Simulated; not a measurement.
# ZnAg: a vibration from a frozen displacement

The calculation used an electronic-structure code, DFT r2SCAN, scalar-relativistic, plane waves, PAW. Cutoff 500 eV, Γ-centred 16×16×16 k-points, Gaussian smearing of 0.15 eV. No spin polarisation. Energies are free energies at this smearing, counted from the undisturbed cell; pressure is positive in compression.

The undisturbed cell (as given, not relaxed at this level; it stands at -1.5 GPa, and it needn't be the usual structure):

```yaml
crystal:
  lattice:
    - [3.15600, 0.00000, 0.00000]
    - [0.00000, 3.15600, 0.00000]
    - [0.00000, 0.00000, 3.15600]
  atoms:
    - { symbol: Zn, position: [0.50000, 0.50000, 0.50000] }
    - { symbol: Ag, position: [0.00000, 0.00000, 0.00000] }
```

Every Ag atom is moved by x along the Cartesian unit vector (-0.577, -0.577, -0.577); the cell and all other atoms stay fixed. The cell's volume is 31.43 Å³; the moved atoms weigh 107.868 u together and the others 65.380 u. Some rows repeat others by symmetry and weren't run.

```csv
x (Å),ΔE (meV/cell),total force on the moved atoms along the move (eV/Å),pressure (GPa)
-0.1000,16.92,0.3435,-1.1115
-0.0875,12.91,0.2984,-1.2094
-0.0750,9.45,0.2544,-1.2940
-0.0625,6.55,0.2110,-1.3654
-0.0500,4.18,0.1680,-1.4237
-0.0375,2.35,0.1257,-1.4691
-0.0250,1.04,0.0837,-1.5014
-0.0125,0.26,0.0417,-1.5208
0.0000,0.00,0.0000,-1.5272
0.0125,0.26,-0.0417,-1.5208
0.0250,1.04,-0.0837,-1.5014
0.0375,2.35,-0.1257,-1.4691
0.0500,4.18,-0.1680,-1.4237
0.0625,6.55,-0.2110,-1.3654
0.0750,9.45,-0.2544,-1.2940
0.0875,12.91,-0.2984,-1.2094
0.1000,16.92,-0.3435,-1.1115
```

**Question.** What frequency belongs to this motion?

**Answer.** The force constant is k = −dF/dx = 3.339 eV/Å², from the parabola through x = -0.0125, 0 and 0.0125. In every cell the moved atoms swing against the rest, so the mass is μ = m₁m₂/(m₁ + m₂) = 40.707 u, and ν̃ = 521.5 cm⁻¹ × √(|k|/μ) = 149 cm⁻¹, at this cell's pressure of -1.5 GPa. To first order in x, and within 1 %, the force on every atom lies along the move and, within each of the two groups, in proportion to the atom's mass, so this is itself a mode at the zone centre of this cell.

**Question.** How far does the harmonic law reach?

**Answer.** At x = -0.100 Å, kx²/2 = 16.70 meV against the computed 16.92 meV (+1.3 %): the well is still close to harmonic there.

In a metal these slopes depend on the k mesh and the smearing.

Cost: 9 of the runs behind this (r2SCAN single point; inputs of 2 atoms) needed 14 to 70 s of wall time each (median 50 s), on one thread of Arm Neoverse V1 or Arm Neoverse V2. Launch command: `dft run input.yaml --threads 1 --pin off --max-ram 2560MiB --backend cpu --events-out ev --progress --plain --runs-dir out`. The hosts were shared, so the times are rough. The program was a development build.
